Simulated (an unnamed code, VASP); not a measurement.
**ZrO2 in VASP and in the unnamed code**

INCAR

```
PREC = Accurate
ENCUT = 600
EDIFF = 1E-6
ISMEAR = -1
SIGMA = 0.05
LREAL = F
LASPH = T
NELM = 100
ALGO = Normal
ISIF = 3
LWAVE = F
LCHARG = F
GGA = B5
ALDAX = 1.0
AGGAX = 1.0
AGGAC = 1.0
ALDAC = 0.0
IVDW = 12
VDW_S6 = 1.0
VDW_S8 = 2.6996
VDW_A1 = 0.4298
VDW_A2 = 4.2359
IBRION = 2
NSW = 60
EDIFFG = -0.005
```

KPOINTS

```
Automatic mesh
0
Gamma
  5 5 5
```

The input POSCAR:

```
ZrO2
1.0
    5.2600000000      0.0000000000      0.0000000000
    0.0000000000      5.0680000000      0.0000000000
    0.0000000000      0.0000000000      5.0770000000
Zr O
4 8
Direct
    0.5300000000      0.7330000000      0.2500000000
    0.4700000000      0.2670000000      0.7500000000
    0.0300000000      0.2670000000      0.2500000000
    0.9700000000      0.7330000000      0.7500000000
    0.7290000000      0.4630000000      0.5000000000
    0.2710000000      0.5370000000      0.0000000000
    0.2290000000      0.5370000000      0.5000000000
    0.7710000000      0.4630000000      0.0000000000
    0.8610000000      0.9320000000      0.3940000000
    0.1390000000      0.0680000000      0.8940000000
    0.3610000000      0.0680000000      0.3940000000
    0.6390000000      0.9320000000      0.8940000000
```

Contents of input.yaml:

```yaml
crystal:
  lattice:
    - [5.26, 0.0, 0.0]
    - [0.0, 5.068, 0.0]
    - [0.0, 0.0, 5.077]
  atoms:
    - { symbol: Zr, position: [0.53, 0.733, 0.25] }
    - { symbol: Zr, position: [0.47, 0.267, 0.75] }
    - { symbol: Zr, position: [0.03, 0.267, 0.25] }
    - { symbol: Zr, position: [0.97, 0.733, 0.75] }
    - { symbol: O, position: [0.729, 0.463, 0.5] }
    - { symbol: O, position: [0.271, 0.537, 0.0] }
    - { symbol: O, position: [0.229, 0.537, 0.5] }
    - { symbol: O, position: [0.771, 0.463, 0.0] }
    - { symbol: O, position: [0.861, 0.932, 0.394] }
    - { symbol: O, position: [0.139, 0.068, 0.894] }
    - { symbol: O, position: [0.361, 0.068, 0.394] }
    - { symbol: O, position: [0.639, 0.932, 0.894] }
hamiltonian:
  xc: blyp
  pseudopotentials: { kind: paw }
  dispersion: d3bj
kpoints:
  mp_grid: { grid: [5, 5, 5] }
scf:
  occupations: { method: fermi_dirac, width: 0.05 }
output:
  forces: true
  stress: true
  eigenvalues: true
relax:
  f_tol: 0.01
  max_steps: 40
  cell: { stress_tol: 0.05 }
```

Measurements of this composition are mostly on another form, of space group No. 14.

Alike in both runs: task relaxation of cell and atoms; functional BLYP; dispersion D3(BJ); k mesh 5 × 5 × 5; occupations fermi-dirac, width 0.05 eV; no spin polarisation.

```csv
,VASP,unnamed code
version,VASP 6.6.1,unnamed code
potentials or method,"VASP PAW PBE potentials, release 64 (Zr_sv, O)",unnamed-code PAW
plane-wave cutoff (eV),600,420
valence electrons in the cell,96,96
```

The unnamed code gave:

```
gap on the k mesh at the Fermi level, each at its own relaxed structure (eV) : 3.92
relaxed volume (Å³/atom)                                                     : 11.47
relaxed cell length with the largest relative difference (Å)                 : 5.083
energy change over the relaxation (meV/atom)                                 : -4
```

Q: What did VASP give for the same quantities?

A: gap on the k mesh at the Fermi level, each at its own relaxed structure (eV): 3.90; relaxed volume (Å³/atom): 11.49; relaxed cell length with the largest relative difference (Å): 5.088; energy change over the relaxation (meV/atom): -5.

Caveats: the PAW data sets were made with another functional, which shifts forces and pressure a little (VASP); an odd mesh through Γ misses points on the zone boundary, where band edges often lie (VASP); odd divisions of the mesh miss points on the zone boundary, where band edges often lie, so the gap on the mesh can be too wide (unnamed code); the plane-wave basis is chosen anew once the cell has moved, so the energies of steps on either side of that aren't comparable (unnamed code); the pressure holds a Pulay correction of +0.8 GPa for the finite cutoff (unnamed code); the PAW data sets come from PBE, with cores solved anew for the run's functional, which leaves a small shift of forces and pressure (unnamed code). Expect the measured gap to be larger: semilocal functionals such as BLYP lack the derivative discontinuity. Zero-point motion and thermal expansion aren't in these numbers.

Run times:

- unnamed code: 59 s of wall time on 4 threads of an Arm Neoverse V1, started by `dft run input.yaml --threads 4 --pin off --max-ram 11264MiB --backend cpu --events-out ev --progress --plain --runs-dir out`.

Each run was timed once on a host shared with other jobs, which can slow it. The unnamed code's time covers its whole relaxation, of 9 steps. The unnamed code was a development build.
